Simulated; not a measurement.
B2W:

```xyz
3
Lattice="3.0200 0.0000 0.0000 -1.5100 2.6154 0.0000 0.0000 0.0000 3.0500" Properties=species:S:1:pos:R:3 pbc="T T T"
W     0.0000    0.0000    0.0000
B     1.5100    0.8718    1.5250
B     0.0000    1.7436    1.5250
```

Base run:

| Item | Value |
| --- | --- |
| Program | unnamed code |
| Functional | BLYP |
| Potentials or basis | built-in PAW |
| Cutoff | 420 eV |
| Density cutoff | 1680 eV |
| k mesh | 10 × 10 × 9 |
| Occupations | fermi-dirac, width 0.05 eV |
| Spin | no spin polarisation |

Its results: band gap on the k mesh none (metal or under the smearing width); pressure 48.9 GPa.

After a change of settings the same cell gave: band gap on the k mesh none (metal or under the smearing width); pressure 22.3 GPa. Which change was it?
A. functional from BLYP to LDA
B. functional from BLYP to r2SCAN; cutoff from 420 eV to 500 eV; density cutoff from 1680 eV to 2000 eV
C. functional from BLYP to PBEsol

A.

LDA binds more tightly than BLYP, so the same cell stands under less pressure.

Caveats: the PAW data sets come from PBE, with cores solved anew for the run's functional, which leaves a small shift of forces and pressure; the potentials were made for another functional, which shifts forces and pressure (some runs); the pressure on the cell as given is tens of GPa (some runs); so large a pressure means that the cell lies far from this level's equilibrium, or that cutoff or potentials fall short (some runs).

Not every run made on this cell is shown here.

Cost: 5 timed runs behind this (inputs of 3 atoms) took 2.2 to 97 s of wall time each (median 2.3 s), on 1 to 2 threads of Intel Xeon at 2.3 GHz or Intel Xeon at 2.7 GHz. Among them: PBEsol band structure, 2.2 s on one thread; LDA band structure, 2.3 s on one thread; BLYP band structure, 2.3 s on one thread; r2SCAN band structure, 3.8 s on one thread. Each time covers all that its run computed. The hosts were shared, so the times are rough. The program was a development build.
